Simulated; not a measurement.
Tm: computed DOS

```
CELL_PARAMETERS angstrom
-1.97055 1.97055 1.97055
1.97055 -1.97055 1.97055
1.97055 1.97055 -1.97055
ATOMIC_POSITIONS crystal
Tm 0.00000 0.00000 0.00000
```

Structure from Materials Project entry mp-10661 (possibly hypothetical), not relaxed further.

Spin polarisation is left out, and whether a magnetic state lies lower isn't shown here. Semilocal functionals without U also describe localised f shells poorly.

No spin–orbit coupling, which matters for the heavy atoms here.

Level of theory: DFT, r2SCAN, all-electron LAPW, scalar-relativistic.

Sampling and basis: a Γ-centred 12×12×12 k mesh, Fermi–Dirac smearing of 0.08 eV, basis error target 0.5 meV/atom, no spin polarisation.

States per eV and cell, averaged over 0.4 eV, from -5.4 to 2.8 eV, with energies (bin centres) from the Fermi level; empty bins are left out. The partial columns, the largest 4 alone, are projections on Löwdin-orthogonalised atomic shells (those that the program's projection atoms carry: the occupied ones and, for some elements, an empty d or f shell; other empty shells have no column), summed over atoms of an element. Weights on diffuse s and p shells depend on that basis and aren't pure angular character.

```csv
E (eV),total,Tm 4f,Tm 5d,Tm 6s,Tm 5p
-5.3,0.02,0.00,0.00,0.02,0.00
-4.9,0.07,0.00,0.00,0.06,0.00
-4.5,0.11,0.00,0.01,0.09,0.00
-4.1,0.14,0.00,0.03,0.10,0.00
-3.7,0.18,0.00,0.05,0.11,0.00
-3.3,0.22,0.00,0.08,0.12,0.01
-2.9,0.27,0.00,0.12,0.13,0.01
-2.5,0.33,0.00,0.17,0.14,0.01
-2.1,0.44,0.00,0.26,0.14,0.01
-1.7,0.68,0.02,0.48,0.15,0.01
-1.3,0.82,0.08,0.58,0.12,0.02
-0.9,1.83,0.92,0.80,0.08,0.02
-0.5,20.32,19.30,0.94,0.04,0.02
-0.1,14.49,13.79,0.62,0.04,0.02
0.3,0.78,0.34,0.42,0.01,0.01
0.7,1.60,0.19,1.30,0.01,0.04
1.1,2.07,0.14,1.58,0.12,0.03
1.5,1.58,0.06,1.39,0.08,0.01
1.9,1.28,0.04,1.16,0.05,0.01
2.3,1.01,0.02,0.93,0.04,0.00
2.7,0.79,0.01,0.73,0.03,0.00
```

(1) Which of the resolved shells contributes most within 0.3 eV of the Fermi level?

(2) Where is the centre of the filled Tm 4f states between -14 eV and the top of the filled states?

Answers

(1) Tm 4f, with 94 % of all states there; Tm 5d follows with 6 %.

(2) -0.38 eV from the Fermi level.

Cost: the run behind this took 11 s of wall time on one thread (processor not recorded). The program was a development build.
